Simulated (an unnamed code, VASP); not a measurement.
# One calculation of AlAs, two programs

```
CELL_PARAMETERS angstrom
0.00000 2.83040 2.83040
2.83040 0.00000 2.83040
2.83040 2.83040 0.00000
ATOMIC_POSITIONS crystal
As 0.75000 0.75000 0.75000
Al 0.00000 0.00000 0.00000
```

Alike in both runs: task single point; functional PBE; k mesh 8 × 8 × 8; occupations gaussian, width 0.02 eV; no spin polarisation.

|  | VASP | unnamed code |
| --- | --- | --- |
| version | VASP 6.6.1 | unnamed code |
| potentials or method | VASP PAW PBE potentials, release 64 (As_GW, Al_GW) | unnamed-code PAW |
| plane-wave cutoff (eV) | 550 | 420 |
| valence electrons in the cell | 8 | 18 |

The unnamed code gave:

| Quantity | Value |
| --- | --- |
| gap on the k mesh at the Fermi level (eV) | 1.44 |
| least direct gap on the mesh (eV) | 2.05 |
| pressure (GPa) | 2.6 |

Which values does VASP return?

gap on the k mesh at the Fermi level (eV): 1.43; least direct gap on the mesh (eV): 2.05; pressure (GPa): 2.7.

The two sets of potentials don't hold the same shells in valence.

A k mesh can miss the band edges. Expect the measured gap to be larger: semilocal functionals such as PBE lack the derivative discontinuity.

Cost of the runs:

- unnamed code: 3.2 s of wall time on 2 threads of an Intel Xeon at 2.5 GHz (Skylake/Cascade Lake), started by `dft run input.yaml --threads 2 --pin off --max-ram 5632MiB --backend cpu --events-out ev --progress --plain --runs-dir out`.

Each time is that of a single run on a host shared with other jobs, which can slow it. A run may also have computed things that aren't shown. The unnamed code was a development build. These times show the scale of the cost.
